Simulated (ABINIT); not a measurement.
Runs of ABINIT 10.8.3 (patched build) on BaFeO3. It takes space group Pm-3m (No. 221, cubic). The conventional cell has a = 4.020 Å, b = 4.020 Å, c = 4.020 Å, α = 90.00°, β = 90.00°, γ = 90.00°. Ba (site symmetry m-3m) is surrounded by 12 O at 2.84 Å. Fe (site symmetry m-3m) is surrounded by 6 O at 2.01 Å. O (site symmetry 4/mmm) is surrounded by 2 Fe at 2.01 Å. 

```tsv
level	potentials or basis	k mesh	gap on the mesh (eV)	moment (μB)
PBE	JTH PAW PBE v2.0	3 × 3 × 3	none	(a)
LDA	JTH PAW LDA v2.0	3 × 3 × 3	none	3.49
PBEsol	JTH PAW PBE v2.0	3 × 3 × 3	none	3.54
PBE	JTH PAW PBE v2.0	4 × 4 × 4	none	3.57
LDA	JTH PAW LDA v2.0	4 × 4 × 4	none	(b)
```

Alike in all rows: task single point; spin collinear, ferromagnetic start; cell as given; cutoff (eV) 626; smearing fermi-dirac 0.05 eV; the mesh is coarse, so values aren't converged.

Problem. Fill in the values left out.

Solution. (a) 3.55; (b) 3.50.

Caveats: all runs use coarse meshes; this set's barium file shifts pressures by 1.5 GPa and gaps by 0.1 eV against other sets; a cell with one magnetic atom can't hold antiferromagnetic order, which such compounds often take; semilocal functionals often make such compounds metallic where correlation or magnetic order opens a gap, which also shifts bond lengths.

A k mesh can miss the band edges, and the runs leave out spin-orbit coupling on Ba.

A gap of «none» marks a metal or a gap under the smearing width.

Wall times with 5 atoms in the input: LDA single point (2 runs), 66 s to 2.5 min each; PBE single point (2 runs), 97 s to 3.5 min each; PBEsol single point, 2.8 min. They ran on one thread of Arm Neoverse N1. Launch command: `abinit run.abi > log 2>&1`. This isn't a like-for-like benchmark. The hosts were shared with other jobs, which can slow a run.
